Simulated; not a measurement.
Runs of the program on GaAgS2. It takes space group Cc (No. 9, monoclinic). Conventional cell: a = 8.133 Å, b = 8.134 Å, c = 6.595 Å, α = 90.00°, β = 127.99°, γ = 90.00°. Ag (site symmetry 1) is surrounded by 4 S at 2.55 to 2.56 Å. Ga (site symmetry 1) is surrounded by 4 S at 2.29 Å. S (site symmetry 1) has 2 Ga at 2.29 Å and 2 Ag at 2.55 to 2.56 Å as nearest neighbours. S (site symmetry 1) has 2 Ga at 2.29 Å and 2 Ag at 2.55 Å as nearest neighbours. The cell comes from a database or a generator and needn't be the stable form of this composition.

```tsv
task	level	U	cell	smearing	double counting	hubbard projectors	gap on the mesh (eV)	pressure (GPa)	largest force (eV/Å)
atomic charges	PBE+D3(BJ)-ATM+U	Ag d U = 3.5 eV	as given	gaussian 0.05 eV	amf	ortho-atomic (the default)	1.08	-0.2	0.20
single point	PBE	-	as given	fermi-dirac 0.05 eV	-	-	1.08	(a)	0.21
electric field gradients	PBE+D4+U	Ag d U = 8 eV	as given	fermi-dirac 0.025 eV	fll (the default)	all-electron-ortho-atomic	1.64	(b)	0.15
single point	PBE	-	atoms moved at random, drawn with an rms of 0.05 Å	fermi-dirac 0.05 eV	-	-	1.13	2.5	1.30
```

Alike in all rows: potentials or basis built-in PAW; no spin polarisation; k mesh 5 × 5 × 5; cutoff (eV) 420.

Task: Estimate the missing entries.

Result: (a) 2.1; (b) 0.5.

Caveats: odd divisions of the mesh miss points on the zone boundary, where band edges often lie, so the gap on the mesh can be too wide.

A k mesh can miss the band edges, and the runs leave out spin-orbit coupling on Ag, Ga.

Cost: 4 timed runs behind this (inputs of 8 atoms) needed 18 to 57 s of wall time each, on 4 threads of AMD EPYC 7R43 (Zen 3). Launch command: `dft run input.yaml --threads 4 --pin off --max-ram 10240MiB --backend cpu --events-out ev --progress --plain --runs-dir out`. The hosts were shared, and the program was a development build.
